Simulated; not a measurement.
YN:

```
Y N
1.0
     0.00000    2.64799    2.64799
     2.64799    0.00000    2.64799
     2.64799    2.64799    0.00000
Y N
1 1
Direct
  0.00000 0.00000 0.00000
  0.25000 0.25000 0.25000
```

The cell comes from a database or a generator and needn't be the stable form of this composition.

Base run:

| Quantity | Value |
| --- | --- |
| Program | unnamed code |
| Functional | r2SCAN0 |
| Potentials or basis | built-in PAW |
| Cutoff | 500 eV (not typed: the program's choice for these potentials) |
| k mesh | 5 × 5 × 5 |
| Occupations | fermi-dirac, width 0.05 eV |
| Spin | no spin polarisation |

Its results: band gap on the k mesh 4.20 eV, indirect (least direct gap 4.52 eV); pressure -2.9 GPa.

Problem. After a change of settings the same cell gave: band gap on the k mesh 3.23 eV, indirect (least direct gap 3.55 eV); pressure -2.8 GPa. Which change was it?
A. functional from r2SCAN0 to PBE0; cutoff from 500 eV (not typed: the program's choice for these potentials) to 420 eV (not typed: the program's choice for these potentials)
B. functional from r2SCAN0 to HSE06; cutoff from 500 eV (not typed: the program's choice for these potentials) to 420 eV (not typed: the program's choice for these potentials)
C. functional from r2SCAN0 to HF; cutoff from 500 eV (not typed: the program's choice for these potentials) to 420 eV (not typed: the program's choice for these potentials)
D. functional from r2SCAN0 to r2SCAN50

Solution. B.

Caveats: the k mesh misses the band edges, so the gap on the mesh is wider than the one along the path; the PAW data sets come from PBE, with cores solved anew for the run's functional, which leaves a small shift of forces and pressure; the thresholds are loose for stress.

Cost: 10 timed runs behind this (inputs of 2 atoms) took 25 to 86 s of wall time each (median 31 s), on 2 threads of AMD EPYC 7R13 (Zen 3) or Arm Neoverse V1, plus one NVIDIA H100 GPU for 9 of the runs. Among them: r2SCAN0 band structure, 28 s on one NVIDIA H100 GPU, with 2 threads; PBE0 band structure, 49 s on one NVIDIA H100 GPU, with 2 threads. Each time covers all that its run computed. The hosts were shared, and the program was a development build.
